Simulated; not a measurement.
# Sb under changes of volume

One of the cells (26.213 Å³/atom); the others are scaled copies at fixed shape and fractional positions:

```
Sb
1.0
    -1.87134    1.87134    1.87134
     1.87134   -1.87134    1.87134
     1.87134    1.87134   -1.87134
Sb
1
Cartesian
  0.0000 0.0000 0.0000
```

This isn't the form of Sb at room conditions, which is rhombohedral.

| Item | Value |
| --- | --- |
| Program | unnamed code |
| Functional | r2SCAN |
| Potentials or basis | all-electron LAPW, scalar-relativistic |
| Cutoff | 172 eV (chosen from the basis error) |
| Basis error allowed | 0.001 eV/atom |
| k mesh | 10 × 10 × 10 |
| Occupations | fermi-dirac, width 0.05 eV |
| Spin | no spin polarisation |

```csv
volume (Å³/atom),energy over the lowest point (meV/atom),pressure (GPa)
24.640,55.11,7.5
25.165,?,?
25.689,18.10,4.0
26.213,7.54,2.5
26.737,1.65,1.1
27.262,0.00,-0.1
27.786,2.22,-1.2
```

What does the run at 25.165 Å³/atom give?

Energy over the lowest point 33.76 meV/atom; pressure 5.7 GPa.

Worked out: A Birch-Murnaghan fit of order 3 (a polynomial in V^(-2/3)) to the other rows has its minimum at 27.21 Å³/atom with B0 = V·E''(V) = 62 GPa and B' = 3.8. It gives 33.77 meV/atom at 25.165 Å³/atom, against the run's 33.76, and -dE/dV = 5.6 GPa, against 5.7.

Energies are extrapolated to zero smearing.

Time and hardware: 7 timed runs behind this (r2SCAN single point) needed 1.6 to 1.8 s of wall time each (median 1.8 s), on one thread of AMD EPYC 9R45 (Zen 5). Launch command: `dft run input.yaml --threads 1 --pin off --max-ram 3072MiB --backend cpu --events-out ev --progress --plain --runs-dir out`. The hosts were shared with other jobs. The program was a development build.
